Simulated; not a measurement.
**LaCoO3**

Method: PBE, scalar-relativistic; collinear spin; PAW, 420 eV, Γ-centred 6×6×6 mesh, 0.05 eV Gaussian smearing. The datasets are the program's generated set soft_2.

```
La Co O
1.0
     4.65721   -2.74606    0.00565
     4.65721    2.74606    0.00565
    -3.04435    0.00000    4.46904
La Co O
2 2 6
Direct
  0.74959 0.25041 0.25000
  0.25041 0.74959 0.75000
  0.00000 0.50000 0.00000
  0.50000 0.00000 0.50000
  0.30716 0.69284 0.25000
  0.69284 0.30716 0.75000
  0.19145 0.25198 0.69138
  0.74802 0.80855 0.80862
  0.80855 0.74802 0.30862
  0.25198 0.19145 0.19138
```

The chain of runs began from a cell as deposited in COD, expanded in volume.

Magnetic state: ferromagnetic, site spin moments Co 1.24 μB.

Path: Γ–C | C2–Y2–Γ–M2–D | D2–A–Γ | L2–Γ–V2, with Γ = (0.000, 0.000, 0.000), C = (-0.377, 0.377, 0.000), C2 = (-0.623, -0.377, 0.000), Y2 = (-0.500, -0.500, 0.000), M2 = (-0.500, -0.500, 0.500), D = (-0.746, -0.254, 0.500), D2 = (-0.254, 0.254, 0.500), A = (0.000, 0.000, 0.500), L2 = (-0.500, 0.000, 0.500), V2 = (-0.500, 0.000, 0.000) in reciprocal vectors of the calculation's cell.

Levels between -5 and 3 eV from the Fermi level at the path's named points:
| point | spin | below E_F (eV) | above E_F (eV) |
| --- | --- | --- | --- |
| Γ | up | -4.84 -4.83 -4.66 -4.65 -4.64 -4.63 -3.06 -2.83 -2.80 -2.79 -2.54 -2.54 -2.18 -2.17 -1.99 -1.76 -1.76 -1.56 -1.27 -1.27 -0.77 -0.46 -0.44 | 2.30 2.30 3.00 |
| Γ | down | -4.81 -4.80 -4.59 -4.31 -4.31 -4.22 -2.97 -2.67 -2.67 -2.26 -2.20 -2.19 -1.70 -1.70 -1.49 -1.19 -1.19 -1.03 -0.18 -0.16 | 0.44 0.75 0.77 |
| C and C2 | up | -4.91 -4.87 -4.57 -4.53 -3.69 -3.44 -3.40 -3.28 -2.83 -2.54 -2.54 -1.90 -1.73 -1.34 -1.09 -1.06 -1.01 -0.84 -0.50 -0.42 | 0.95 1.82 |
| C and C2 | down | -4.65 -4.64 -4.23 -4.17 -3.48 -3.15 -3.14 -3.11 -2.64 -2.35 -2.33 -1.73 -0.73 -0.32 -0.27 -0.18 | 0.01 0.14 0.88 0.98 2.04 2.75 |
| Y2 | up | -4.71 -4.67 -4.17 -4.04 -4.04 -3.99 -3.72 -2.85 -2.66 -2.38 -2.24 -2.18 -1.87 -1.53 -1.22 -1.01 -0.99 -0.84 -0.79 -0.36 | 0.66 2.27 |
| Y2 | down | -4.33 -4.28 -4.08 -4.02 -3.61 -3.57 -3.54 -2.77 -2.57 -2.15 -2.12 -1.70 -1.16 -0.46 -0.31 -0.09 | 0.11 0.15 0.62 1.02 1.81 |
| M2 | up | -4.66 -4.66 -4.40 -4.40 -4.40 -4.40 -2.73 -2.73 -2.70 -2.70 -2.63 -2.63 -1.39 -1.39 -1.07 -1.07 -1.05 -1.05 | 0.64 0.64 0.65 0.65 |
| M2 | down | -4.98 -4.98 -4.97 -4.97 -4.36 -4.36 -4.07 -4.07 -4.06 -4.06 -2.54 -2.54 -2.51 -2.51 -2.50 -2.50 -0.21 -0.21 -0.20 -0.20 -0.16 -0.16 | 1.73 1.73 1.74 1.74 |
| D and D2 | up | -4.36 -4.36 -3.54 -3.54 -3.42 -3.42 -2.79 -2.79 -2.26 -2.26 -1.44 -1.44 -1.08 -1.08 -0.99 -0.99 -0.50 -0.50 | 1.42 1.42 |
| D and D2 | down | -4.85 -4.85 -3.95 -3.95 -3.40 -3.40 -3.15 -3.15 -2.63 -2.63 -2.05 -2.05 -0.46 -0.46 -0.28 -0.28 | 0.07 0.07 0.91 0.91 2.42 2.42 |
| A | up | -4.81 -4.81 -4.55 -4.55 -4.29 -4.29 -2.88 -2.88 -2.47 -2.47 -2.04 -2.04 -1.43 -1.43 -1.27 -1.27 -1.00 -1.00 | 0.68 0.68 0.80 0.80 |
| A | down | -4.92 -4.92 -4.53 -4.53 -4.20 -4.20 -3.95 -3.95 -2.64 -2.64 -2.33 -2.33 -1.85 -1.85 -0.38 -0.38 -0.23 -0.23 -0.10 -0.10 | 1.77 1.77 1.86 1.86 |
| L2 | up | -4.71 -4.67 -4.19 -4.04 -4.02 -3.98 -3.72 -2.85 -2.65 -2.40 -2.25 -2.19 -1.86 -1.54 -1.21 -1.01 -0.97 -0.84 -0.79 -0.35 | 0.65 2.28 |
| L2 | down | -4.33 -4.27 -4.10 -4.03 -3.62 -3.55 -3.52 -2.77 -2.56 -2.16 -2.13 -1.69 -1.17 -0.46 -0.32 -0.09 | 0.12 0.14 0.61 1.04 1.81 |
| V2 | up | -4.80 -4.80 -4.55 -4.54 -4.29 -4.29 -2.88 -2.87 -2.48 -2.46 -2.05 -2.04 -1.42 -1.42 -1.28 -1.27 -1.00 -0.99 | 0.68 0.68 0.80 0.80 |
| V2 | down | -4.92 -4.92 -4.53 -4.53 -4.21 -4.20 -3.96 -3.95 -2.64 -2.63 -2.34 -2.32 -1.86 -1.86 -0.38 -0.37 -0.23 -0.22 -0.10 -0.10 | 1.76 1.77 1.86 1.86 |

Task: By these bands, is it a metal or an insulator, and if it has a gap, where are the band edges on this path?

Result: A metal: bands cross the Fermi level.

Spin–orbit coupling, which matters for such heavy elements, is left out. The run wasn't fully tested for a lower electronic state. Site moments are of spin, integrated over atomic spheres. Compounds of this kind are often insulators, Mott or charge-transfer ones with an open 3d shell, so the metal found may come from the functional, which lacks a U or exact exchange, or from the structure. Only parallel moments were tried, so the real magnetic order may be another.

Time and hardware: the run behind this (10 atoms in its input, 2 SCF iterations) took 77 s of wall time on 4 threads of Intel Xeon Platinum 8259CL (Skylake/Cascade Lake), with a peak memory of 2.2 GiB. Launch command: `dft run input.yaml --threads 4 --pin off --max-ram 8192MiB --backend cpu --events-out ev --progress --plain --runs-dir out`. The host was shared with other jobs. The program was a development build.
